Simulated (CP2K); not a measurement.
# TiAu under changes of volume

One of the cells (17.228 Å³/atom); the others are scaled copies at fixed shape and fractional positions:

```xyz
2
Lattice="3.2540 0.0000 0.0000 0.0000 3.2540 0.0000 0.0000 0.0000 3.2540" Properties=species:S:1:pos:R:3 pbc="T T T"
Au    0.0000    0.0000    0.0000
Ti    1.6270    1.6270    1.6270
```

Measurements of this composition are mostly on another form, of space group No. 51.

| Quantity | Value |
| --- | --- |
| Program | CP2K 2026.2 |
| Functional | PBE |
| Potentials or basis | POTENTIAL_UZH Au GTH-PBE-q11, Ti GTH-PBE-q12; TZVP-MOLOPT-PBE-GTH basis |
| Density cutoff | 6803 eV |
| k mesh | 8 × 8 × 8 |
| Occupations | fermi-dirac, width 0.05 eV |
| Spin | no spin polarisation |

```csv
volume (Å³/atom),energy over the lowest point (meV/atom),pressure (GPa)
16.194,57.69,14.3
16.538,?,?
16.883,14.04,6.5
17.228,3.73,3.3
17.572,0.00,0.4
17.917,2.15,-2.2
18.261,9.56,-4.5
```

Q: What does the run at 16.538 Å³/atom give?

A: Energy over the lowest point 31.74 meV/atom; pressure 10.2 GPa.

Worked out: A Birch-Murnaghan fit of order 3 (a polynomial in V^(-2/3)) to the other rows has its minimum at 17.61 Å³/atom with B0 = V·E''(V) = 138 GPa and B' = 4.8. It gives 31.77 meV/atom at 16.538 Å³/atom, against the run's 31.74, and -dE/dV = 10.1 GPa, against 10.2.

Energies are extrapolated to zero smearing.

Caveats: with these potentials and basis sets, volumes of gold and of layered tellurides can stand 1.5 % and more from those of plane-wave programs; the basis of atomic orbitals isn't converged, which shifts pressures, moduli and gaps.

Timing: 7 timed runs behind this (PBE single point; inputs of 2 atoms) needed 79 s to 2.1 min of wall time each (median 1.9 min), on one thread of Intel Xeon Platinum 8488C (Sapphire Rapids). Launch command: `OMP_NUM_THREADS=1 cp2k.psmp -i tiau_eos.inp -o tiau_eos.out`. The hosts were shared with other jobs.
